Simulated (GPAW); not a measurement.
Crystal: Re.

```
CELL_PARAMETERS angstrom
2.76080 0.00000 0.00000
-1.38040 2.39092 0.00000
0.00000 0.00000 4.45820
ATOMIC_POSITIONS crystal
Re 0.66667 0.33333 0.75000
Re 0.33333 0.66667 0.25000
```

```yaml
Program: GPAW 26.7.0
Task: relaxation of cell and atoms
Functional: PBE
Potentials_or_basis: GPAW PAW data sets (gpaw-data 1.2.1)
Cutoff: 600 eV
Basis: pw
k_mesh: 7 × 7 × 4
Occupations: fermi-dirac, width 0.05 eV
Spin: collinear spin, antiferromagnetic start
Starting_moments: "[1.0, -1.0] μB"
Hubbard_terms: Re d U = 3.5 eV
```

At the start: pressure 9.0 GPa; volume 14.71 Å³/atom.

Q: Where does the relaxation end?

A: Over 26 steps the energy falls by 13.0 meV/atom and the volume is 15.07 Å³/atom (+2.4 %); space group P6_3/mmc (No. 194, to 0.05 Å); moment 0.00 μB per cell.

Step by step:
| step | energy change (eV) | largest force (eV/Å) | pressure (GPa) | volume (Å³) |
| --- | --- | --- | --- | --- |
| 1 | 0.0000 | 0.0003 | 8.97 | 29.43 |
| 2 | -0.0164 | 0.0003 | 4.18 | 29.79 |
| 3 | -0.0218 | 0.0004 | -2.39 | 30.34 |
| 4 | -0.0223 | 0.0004 | -2.10 | 30.31 |
| 5 | -0.0232 | 0.0005 | -1.55 | 30.26 |
| 6 | -0.0241 | 0.0005 | -0.81 | 30.20 |
| 7 | -0.0248 | 0.0006 | 0.01 | 30.13 |
| 8 | -0.0252 | 0.0007 | 0.76 | 30.07 |
| 9 | -0.0252 | 0.0009 | 0.74 | 30.07 |
| 10 | -0.0252 | 0.0009 | 0.69 | 30.07 |
| 11 | -0.0253 | 0.0010 | 0.62 | 30.08 |
| 12 | -0.0254 | 0.0011 | 0.53 | 30.08 |
| 13 | -0.0254 | 0.0012 | 0.42 | 30.09 |
| 14 | -0.0255 | 0.0013 | 0.31 | 30.10 |
| 15 | -0.0256 | 0.0015 | 0.18 | 30.11 |
| 16 | -0.0257 | 0.0018 | 0.05 | 30.13 |
| 17 | -0.0258 | 0.0023 | -0.10 | 30.14 |
| 18 | -0.0258 | 0.0025 | -0.22 | 30.15 |
| 19 | -0.0259 | 0.0031 | -0.31 | 30.15 |
| 20 | -0.0259 | 0.0033 | -0.31 | 30.15 |
| 21 | -0.0259 | 0.0034 | -0.30 | 30.15 |
| 22 | -0.0259 | 0.0035 | -0.28 | 30.15 |
| 23 | -0.0259 | 0.0036 | -0.26 | 30.15 |
| 24 | -0.0259 | 0.0037 | -0.24 | 30.15 |
| 25 | -0.0259 | 0.0039 | -0.21 | 30.15 |
| 26 | -0.0259 | 0.0041 | -0.18 | 30.14 |

Final structure:
```yaml
crystal:
  lattice:
    - [2.77070, 0.00000, 0.00000]
    - [-1.38535, 2.39950, 0.00000]
    - [0.00000, 0.00000, 4.53398]
  atoms:
    - { symbol: Re, position: [0.66667, 0.33333, 0.74997] }
    - { symbol: Re, position: [0.33333, 0.66667, 0.25003] }
```

Caveat: the k mesh is coarse (spacing up to 0.38 Å⁻¹), so the values aren't converged; each step starts from the last one's moments, so a moment once lost doesn't come back; the real-space grid changes only in steps as the cell moves; the U is typed as a test and isn't derived for this compound.

Time and hardware: the PBE+U cell relaxation behind this (2 atoms in its input) took 11 min on one thread of Arm Neoverse N1. The host was shared, so the time is rough.
